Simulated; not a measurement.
Runs of the program on Mg. Symmetry: P6_3/mmc, No. 194, hexagonal system. The conventional cell has a = 3.177 Å, b = 3.177 Å, c = 10.319 Å, α = 90.00°, β = 90.00°, γ = 120.00°. Mg (site symmetry -6m2) has 12 Mg at 3.17 to 3.18 Å as nearest neighbours. Mg (site symmetry -3m) has 12 Mg at 3.17 to 3.18 Å as nearest neighbours.

```tsv
level	gap on the mesh (eV)	pressure (GPa)	relaxed volume (Å³/atom)
RPBE+D3(BJ)	-	0.0	16.83
PBE+D4	-	0.0	(b)
PBE+D3(BJ)	-	0.0	21.86
PBEsol+D4	none	0.0	22.47
RPBE+D4	-	0.0	23.26
PBEsol+D3(BJ)	none	0.0	(a)
```

Alike in all rows: task relaxation of cell and atoms; potentials or basis built-in PAW; no spin polarisation; cell relaxed; k mesh 10 × 10 × 3; cutoff (eV) 420; smearing fermi-dirac 0.05 eV.

Question: Estimate the missing entries.

Answer: (a) 21.47; (b) 22.78.

Caveats: the plane-wave basis is chosen anew once the cell has moved, so the energies of steps on either side of that aren't comparable; the PAW data sets come from PBE, with cores solved anew for the run's functional, which leaves a small shift of forces and pressure (some runs); pairwise dispersion overbinds metals, which lowers pressure and volume (some runs); the volume moved by over 15 % (some runs).

A gap of «none» marks a metal or a gap under the smearing width.

Wall times with 4 atoms in the input: PBEsol+D3(BJ) cell relaxation, 4.5 s; PBE+D4 cell relaxation, 4.6 s; PBE+D3(BJ) cell relaxation, 4.8 s; RPBE+D3(BJ) cell relaxation, 5.7 s; PBEsol+D4 cell relaxation, 6 s; RPBE+D4 cell relaxation, 11 s. They ran on 2 threads of Intel Xeon Platinum 8488C (Sapphire Rapids). This isn't a like-for-like benchmark. The hosts were shared, so the times are rough. The program was a development build.
